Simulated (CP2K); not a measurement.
Crystal: Al2O3.

```
Al O
1.0
     5.30935    0.00000    0.00000
     2.47724    4.99843    0.00000
    -2.58531   -0.60109    4.47660
Al O
4 6
Direct
  0.10589 0.25168 0.57446
  0.92825 0.77694 0.47308
  0.24635 0.07656 0.03902
  0.72344 0.96092 0.93193
  0.18656 0.38082 0.38327
  0.01128 0.95199 0.25376
  0.62193 0.79224 0.11815
  0.82758 0.55852 0.66429
  0.93747 0.07359 0.76235
  0.41125 0.17675 0.79969
```

The cell comes from a database or a generator and needn't be the stable form of this composition.

The cell isn't the ideal one: all atoms moved at random.

Base run:

```yaml
Program: CP2K 2026.2
Functional: PBEsol
Dispersion: D3
Potentials_or_basis: POTENTIAL_UZH Al GTH-PBE-q3, O GTH-PBE-q6; DZVP-MOLOPT-PBE-GTH basis
Density_cutoff: 8163 eV
k_mesh: 5 × 4 × 5
Occupations: fermi-dirac, width 0.05 eV
Spin: no spin polarisation
```

Its results: band gap on the k mesh 2.64 eV, indirect (least direct gap 2.67 eV); pressure 17.6 GPa; largest force 18.076 eV/Å.

Q: The run is repeated on the same cell with these changes: dispersion from D3 to none. What comes out?

A: Band gap on the k mesh 2.64 eV, indirect (least direct gap 2.67 eV); pressure 19.1 GPa; largest force 18.080 eV/Å.

Dispersion adds attraction, which lowers the pressure at fixed volume and, as a term added to the energy, leaves the levels alone.

Caveats: the potentials were made for another functional, which shifts forces and pressure; an odd mesh through Γ misses points on the zone boundary, where band edges often lie; the basis of atomic orbitals isn't converged, which shifts pressures, moduli and gaps.

Wall-clock times with 10 atoms in the input: PBEsol single point, 1.7 min; PBEsol+D3 single point, 1.7 min. They ran on one thread of Arm Neoverse V1. Launch command: `OMP_NUM_THREADS=1 cp2k.psmp -i al2o3_scf.inp -o al2o3_scf.out`. Each time covers all that its run computed. The hosts were shared with other jobs.
